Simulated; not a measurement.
SiO2:

```xyz
9
Lattice="3.9756 2.2953 2.6165 -3.9756 2.2953 2.6165 0.0000 -4.5906 2.6165" Properties=species:S:1:pos:R:3 pbc="T T T"
Si   -0.8574   -1.4851    3.9248
Si   -0.8574    1.4851    3.9248
Si    1.7148    0.0000    3.9248
O    -1.3237    2.2953    2.6165
O     2.6496   -0.0013    2.6165
O    -1.3259   -2.2940    2.6165
O     0.7574    1.3118    3.9248
O     0.7574   -1.3118    3.9248
O    -1.5148    0.0000    3.9248
```

The cell comes from a database or a generator and needn't be the stable form of this composition.

Base run:

- Program: an electronic-structure code
- Functional: r2SCAN
- Potentials or basis: built-in PAW
- Cutoff: 500 eV
- Density cutoff: 2000 eV
- k mesh: 5 × 5 × 5
- Occupations: fermi-dirac, width 0.05 eV
- Spin: no spin polarisation

Its results: band gap on the k mesh 6.36 eV, indirect (least direct gap 6.37 eV); pressure 0.0 GPa; largest force 0.097 eV/Å.

**Question.** After a change of settings the same cell gave: band gap on the k mesh 5.54 eV, indirect (least direct gap 5.56 eV); pressure -1.5 GPa; largest force 0.145 eV/Å. Which change was it?
A. k mesh from 5 × 5 × 5 to 6 × 6 × 6; occupations from fermi-dirac, width 0.05 eV to fixed; potential files from those of the base run to others of the same set
B. functional from r2SCAN to LDA; cutoff from 500 eV to 420 eV; density cutoff from 2000 eV to 1680 eV
C. functional from r2SCAN to PBEsol; cutoff from 500 eV to 420 eV; density cutoff from 2000 eV to 1680 eV

**Answer.** B.

r2SCAN gives the wider gap, since meta-GGAs in the generalised Kohn-Sham scheme recover part of the derivative discontinuity.

Caveats: the PAW data sets come from PBE, with cores solved anew for the run's functional, which leaves a small shift of forces and pressure.

Not every run made on this cell is shown here.

Wall times with 9 atoms in the input: PBEsol band structure, 23 s on 4 threads; r2SCAN band structure (2 runs), 14 to 42 s each on 2 to 4 threads; LDA band structure, 34 s on 4 threads. They ran on AMD EPYC 7R13 (Zen 3) or Arm Neoverse N1. Launch command of the longest: `dft run input.yaml --threads 4 --pin off --max-ram 11264MiB --backend cpu --events-out ev --progress --plain --runs-dir out`. This isn't a like-for-like benchmark. The hosts were shared, and the program was a development build.
